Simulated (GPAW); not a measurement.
# Mg2Ge (Fm-3m) in GPAW: convergence with smearing width (eV)

Aim: find how far smearing width (eV) must go before the results for Mg2Ge settle, at r2SCAN. This setting moves, with any that are tied to it; all else stays.

Program: GPAW 26.7.0. These are calculated values, not measurements. Logs are shortened: lines on timing, memory, paths and dates and some standing lists are left out, and cuts for length are marked. The log counts tension as positive stress, the text compression.

**1. The crystal as given**

Symmetry: Fm-3m, No. 225, cubic system. The conventional cell has a = 6.378 Å, b = 6.378 Å, c = 6.378 Å, α = 90.00°, β = 90.00°, γ = 90.00°. Ge (site symmetry m-3m) is surrounded by 8 Mg at 2.76 Å. Around Mg (site symmetry -43m) lie 4 Ge at 2.76 Å.

**2. With smearing width (eV) 0.5**

run.py reads:

```python
from ase.dft.bandgap import bandgap
from ase.io import read, write
from ase.units import GPa
from gpaw import GPAW, PW

atoms = read('Mg2Ge.xyz')

calc = GPAW(mode=PW(800),
            xc='MGGA_X_R2SCAN+MGGA_C_R2SCAN',
            kpts={'size': (7, 7, 7), 'gamma': True},
            occupations={'name': 'marzari-vanderbilt', 'width': 0.5},
            nbands=22,
            convergence={'density': 1e-05, 'energy': 1e-05},
            maxiter=100,
            txt='gpaw.txt')
atoms.calc = calc
energy = atoms.get_potential_energy()
forces = atoms.get_forces()
stress = atoms.get_stress()
calc.write('gs.gpw')
write('result.traj', atoms)
print(f'Energy: {energy:.6f} eV')
print('Forces (eV/A):')
print(forces.round(4))
print('Stress (GPa):', (stress / GPa).round(3))
print('Fermi level:', round(calc.get_fermi_level(), 4), 'eV')
print(f'Gap: {bandgap(calc)[0]:.4f} eV, direct: {bandgap(calc, direct=True)[0]:.4f} eV')
```

Mg2Ge.xyz reads:

```xyz
3
Lattice="0.0000000000 3.1890000000 3.1890000000 3.1890000000 0.0000000000 3.1890000000 3.1890000000 3.1890000000 0.0000000000" Properties=species:S:1:pos:R:3 pbc="T T T"
Ge     0.0000000000      0.0000000000      0.0000000000
Mg     4.7835000000      4.7835000000      4.7835000000
Mg     1.5945000000      1.5945000000      1.5945000000
```

Potentials or basis: GPAW PAW data sets (gpaw-data 1.2.1), pw.

Launch:

```
$ OMP_NUM_THREADS=1 python run.py
```

Wall time 78 s (1 thread of Arm Neoverse V2, shared host); peak memory 0.27 GiB.

Results:

| Quantity | Value |
| --- | --- |
| Free energy | -21.8874 eV |
| Pressure | -0.1 GPa |
| Band gap on the k mesh | 0.57 eV, indirect (least direct gap 1.65 eV) |

**3. With smearing width (eV) 0.3**

Changes to run.py since step 2:

```diff
@@ -10,3 +10,3 @@
             kpts={'size': (7, 7, 7), 'gamma': True},
-            occupations={'name': 'marzari-vanderbilt', 'width': 0.5},
+            occupations={'name': 'marzari-vanderbilt', 'width': 0.3},
             nbands=22,
```

Mg2Ge.xyz is that of step 2.

Potentials or basis: GPAW PAW data sets (gpaw-data 1.2.1), pw.

Launch:

```
$ OMP_NUM_THREADS=1 python run.py
```

It took 76 s on 1 thread of Arm Neoverse V2, shared host; peak memory 0.27 GiB.

What came out:

| Quantity | Value |
| --- | --- |
| Free energy | -21.8986 eV |
| Pressure | 0.0 GPa |
| Band gap on the k mesh | 0.57 eV, indirect (least direct gap 1.65 eV) |

**4. With smearing width (eV) 0.2**

Changes to run.py since step 3:

```diff
@@ -10,3 +10,3 @@
             kpts={'size': (7, 7, 7), 'gamma': True},
-            occupations={'name': 'marzari-vanderbilt', 'width': 0.3},
+            occupations={'name': 'marzari-vanderbilt', 'width': 0.2},
             nbands=22,
```

Mg2Ge.xyz is that of step 3.

Launch:

```
$ OMP_NUM_THREADS=1 python run.py
```

Wall time 76 s (1 thread of Arm Neoverse V2, shared host); peak memory 0.27 GiB.

It converged, with:

```
Free energy            : -21.9010 eV
Pressure               : 0.0 GPa
Band gap on the k mesh : 0.57 eV, indirect (least direct gap 1.65 eV)
```

**5. With smearing width (eV) 0.15**

Changes to run.py since step 4:

```diff
@@ -10,3 +10,3 @@
             kpts={'size': (7, 7, 7), 'gamma': True},
-            occupations={'name': 'marzari-vanderbilt', 'width': 0.2},
+            occupations={'name': 'marzari-vanderbilt', 'width': 0.15},
             nbands=22,
```

Mg2Ge.xyz is that of step 4.

Launch:

```
$ OMP_NUM_THREADS=1 python run.py
```

It took 75 s on 1 thread of Arm Neoverse V2, shared host; peak memory 0.27 GiB.

It converged, with:

- Free energy: -21.9020 eV
- Pressure: 0.0 GPa
- Band gap on the k mesh: 0.57 eV, indirect (least direct gap 1.65 eV)

**6. With smearing width (eV) 0.1**

Changes to run.py since step 5:

```diff
@@ -10,3 +10,3 @@
             kpts={'size': (7, 7, 7), 'gamma': True},
-            occupations={'name': 'marzari-vanderbilt', 'width': 0.15},
+            occupations={'name': 'marzari-vanderbilt', 'width': 0.1},
             nbands=22,
```

Mg2Ge.xyz is that of step 5.

Potentials or basis: GPAW PAW data sets (gpaw-data 1.2.1), pw.

Launch:

```
$ OMP_NUM_THREADS=1 python run.py
```

It took 75 s on 1 thread of Arm Neoverse V2, shared host; peak memory 0.27 GiB.

It converged, with:

```
Free energy            : -21.9030 eV
Pressure               : 0.0 GPa
Band gap on the k mesh : 0.57 eV, indirect (least direct gap 1.65 eV)
```

**7. With smearing width (eV) 0.05**

Changes to run.py since step 6:

```diff
@@ -10,3 +10,3 @@
             kpts={'size': (7, 7, 7), 'gamma': True},
-            occupations={'name': 'marzari-vanderbilt', 'width': 0.1},
+            occupations={'name': 'marzari-vanderbilt', 'width': 0.05},
             nbands=22,
```

Mg2Ge.xyz is that of step 6.

Launch:

```
$ OMP_NUM_THREADS=1 python run.py
```

Wall time 74 s (1 thread of Arm Neoverse V2, shared host); peak memory 0.27 GiB.

Results (log left out):

- Free energy: -21.9030 eV
- Pressure: 0.0 GPa
- Band gap on the k mesh: 0.57 eV, indirect (least direct gap 1.65 eV)

**8. With smearing width (eV) 0.025**

Changes to run.py since step 7:

```diff
@@ -10,3 +10,3 @@
             kpts={'size': (7, 7, 7), 'gamma': True},
-            occupations={'name': 'marzari-vanderbilt', 'width': 0.05},
+            occupations={'name': 'marzari-vanderbilt', 'width': 0.025},
             nbands=22,
```

Mg2Ge.xyz is that of step 7.

Launch:

```
$ OMP_NUM_THREADS=1 python run.py
```

Run time: 74 s. Hardware: 1 thread of Arm Neoverse V2, shared host; peak memory 0.27 GiB.

It converged, with:

| Item | Value |
| --- | --- |
| Free energy | -21.9031 eV |
| Pressure | 0.0 GPa |
| Band gap on the k mesh | 0.57 eV, indirect (least direct gap 1.65 eV) |

**9. With smearing width (eV) 0.01**

Changes to run.py since step 8:

```diff
@@ -10,3 +10,3 @@
             kpts={'size': (7, 7, 7), 'gamma': True},
-            occupations={'name': 'marzari-vanderbilt', 'width': 0.025},
+            occupations={'name': 'marzari-vanderbilt', 'width': 0.01},
             nbands=22,
```

Mg2Ge.xyz is that of step 8.

Potentials or basis: GPAW PAW data sets (gpaw-data 1.2.1), pw.

Launch:

```
$ OMP_NUM_THREADS=1 python run.py
```

gpaw.txt:

```text
__  _  _
 | _ |_)|_||  |
 |__||  | ||/\| - 26.7.0

Input parameters:
  mode=PW(ecut=800.0),
  convergence={'density': 1e-05, 'energy': 1e-05},
  kpts=MonkhorstPack(size=(7, 7, 7), gamma=True),
  maxiter=100,
  nbands=22,
  occupations=Occupations(name='marzari-vanderbilt', width=0.01),
  xc=XC(name='MGGA_X_R2SCAN+MGGA_C_R2SCAN')

Diagonalizing LCAO Hamiltonian
Converting LCAO to pw mode

                      Mg

            Mg

       Ge

Atoms  # Å, Bohr magnetons
|   | symbol |        x |        y |        z |    initial magnetic moments |
|---|--------|----------|----------|----------|-----------------------------|
| 0 |     Ge | 0.000000 | 0.000000 | 0.000000 | ( 0.0000,  0.0000,  0.0000) |
| 1 |     Mg | 4.783500 | 4.783500 | 4.783500 | ( 0.0000,  0.0000,  0.0000) |
| 2 |     Mg | 1.594500 | 1.594500 | 1.594500 | ( 0.0000,  0.0000,  0.0000) |

Unit cell  # Å
| periodic |        x |        y |        z |  lengths |    angles |
|----------|----------|----------|----------|----------|-----------|
|      yes | 0.000000 | 3.189000 | 3.189000 | 4.509927 | 60.000000 |
|      yes | 3.189000 | 0.000000 | 3.189000 | 4.509927 | 60.000000 |
|      yes | 3.189000 | 3.189000 | 0.000000 | 4.509927 | 60.000000 |

Number of symmetries: 48
[... 51 lines left out ...]

BZ-sampling:
  Number of BZ points: 343
  Number of IBZ points: 20

  Monkhorst-Pack size: [7, 7, 7]
  Monkhorst-Pack shift: [0, 0, 0]

K-points  # in reciprocal-cell coordinates
|     |                                coordinates |     weight |
|-----|--------------------------------------------|------------|
|   0 | (  0.00000000,   0.00000000,   0.00000000) | 0.00291545 |
|   1 | (  0.14285714,   0.14285714,   0.00000000) | 0.01749271 |
|   2 | (  0.14285714,   0.14285714,   0.14285714) | 0.02332362 |
|   3 | (  0.28571429,   0.14285714,   0.14285714) | 0.03498542 |
|   4 | (  0.28571429,   0.28571429,   0.00000000) | 0.01749271 |
|   5 | (  0.28571429,   0.28571429,   0.14285714) | 0.06997085 |
|   6 | (  0.28571429,   0.28571429,   0.28571429) | 0.02332362 |
[... 93 lines left out ...]
  Backstep threshold: 4.0
  History deletion threshold: 6.0
  Fourier metric: weight=20.0, sigma=0.015

occupation numbers:
  Marzari-Vanderbilt:
    width: 0.0100  # eV

poisson solver:
  ecut: 6400.0  # eV

xc functional:
  name: MGGA_X_R2SCAN+MGGA_C_R2SCAN with 2 nearest neighbor stencil

convergence criteria:
- Maximum integral of absolute [dens]ity change: 1e-05 electrons / valence electron
- Maximum [total energy] change in last 3 cyles: 1e-05 eV / valence electron
- Maximum integral of absolute [eigenst]ate change: 4e-08 eV^2 / valence electron
maximum number of iterations: 100

SCF iterations
|iter     | |      energy | eigst |  dens |
|---------|-|-------------|-------|-------|
|iter:   1| |  -24.483221 | +0.19 |       |
|iter:   2| |  -22.014860 | -1.51 | -1.16 |
|iter:   3| |  -22.050456 | -1.49 | -1.17 |
|iter:   4| |  -21.899546 | -2.41 | -1.54 |
|iter:   5| |  -21.902286 | -3.19 | -2.20 |
|iter:   6| |  -21.903097 | -3.58 | -2.65 |
|iter:   7| |  -21.903099 | -5.53 | -3.63 |
|iter:   8| |  -21.903102c| -5.76 | -4.02 |
|iter:   9| |  -21.903102c| -7.29 | -4.71 |
|iter:  10| |  -21.903102c| -8.09c| -5.36c|

Converged in 10 steps
Energy contributions relative to reference atoms: (reference = -67996.927630)

Energy contributions:
  Kinetic:          22.074576
  Coulomb:         -16.353368
  Zero:             -0.083523
  External:          0.000000
  Xc:              -27.540802
  Entropy:           0.000014
  Spinorbit:         0.000000
  ----------------------------
  Free energy:     -21.903102
  Extrapolated:    -21.903102

dipole moment: (-20.762136, -20.762136, -20.762136)  # |e|*Ang

Fermi level: 4.433
Eigenvalues  # (at kpt = [0.000, 0.000, 0.000])
| band index |      eig [eV] | occ [0-2] |
|------------|---------------|-----------|
|          0 |       -74.742 |     2.000 |
|        ... |               |           |
|          4 |       -39.873 |     2.000 |
|          5 |       -39.859 |     2.000 |
|          6 |       -39.859 |     2.000 |
|          7 |       -39.859 |     2.000 |
|          8 |        -5.710 |     2.000 |
|          9 |         4.424 |     2.000 |
[... 8 lines left out ...]
|         18 |        11.763 |     0.000 |
|         19 |        12.281 |     0.000 |
|        ... |               |           |
|         21 |        12.281 |     0.000 |

Gap: 0.565 eV
Transition (v -> c):
  (s=0, k=0, n=11, [0.00, 0.00, 0.00]) -> (s=0, k=16, n=12, [0.43, 0.43, 0.00])
Direct/indirect transitions are different
Direct gap: 1.647 eV
Transition at: (s=0, k=0, n=11, [0.00, 0.00, 0.00])

Forces  # eV/Ang
|       x |        y |        z |
|---------|----------|----------|
| 0.00000 |  0.00000 |  0.00000 |  # Ge   0
| 0.00000 | -0.00000 | -0.00000 |  # Mg   1
| 0.00000 |  0.00000 | -0.00000 |  # Mg   2

Stress tensor  # eV/Ang^3
|         x |         y |         z |
|-----------|-----------|-----------|
|  0.000209 | -0.000000 | -0.000000 |
| -0.000000 |  0.000209 |  0.000000 |
| -0.000000 |  0.000000 |  0.000209 |

# Writing to gs.gpw (mode='')
```

stdout:

```text
Energy: -21.903102 eV
Forces (eV/A):
[[ 0.  0.  0.]
 [ 0. -0. -0.]
 [ 0.  0. -0.]]
Stress (GPa): [ 0.033  0.033  0.033  0.    -0.    -0.   ]
Fermi level: 4.433 eV
Gap: 0.5651 eV, direct: 1.6470 eV
```

Wall time 75 s (1 thread of Arm Neoverse V2, shared host); peak memory 0.27 GiB.

What came out:

```
Free energy            : -21.9031 eV
Pressure               : 0.0 GPa
Band gap on the k mesh : 0.57 eV, indirect (least direct gap 1.65 eV)
```

**10. The series at a glance**

```
smearing width (eV)  energy less the tightest run, at zero smearing (meV/atom)  pressure (GPa)  SCF cycles  CPU time (s)  peak memory (GiB)
                0.5                                                       5.24           -0.08          10            78               0.27
                0.3                                                       1.50           -0.04          10            76               0.27
                0.2                                                       0.71           -0.03          10            75               0.27
               0.15                                                       0.36           -0.03          10            75               0.27
                0.1                                                       0.05           -0.03          10            75               0.27
               0.05                                                       0.02           -0.03          10            74               0.27
              0.025                                                       0.00           -0.03          10            74               0.27
               0.01                                                       0.00           -0.03          10            75               0.27
```

Against the tightest run, the energy stays within 1 meV/atom from 0.2 on; the pressure stays within 0.1 GPa from 0.5 on. The tightest run that finished is the yardstick and may itself not be fully converged.

Caveats: this smearing can pin the Fermi level at a band edge; the PAW data sets were made with another functional, which shifts forces and pressure a little; an odd mesh through Γ misses points on the zone boundary, where band edges often lie.
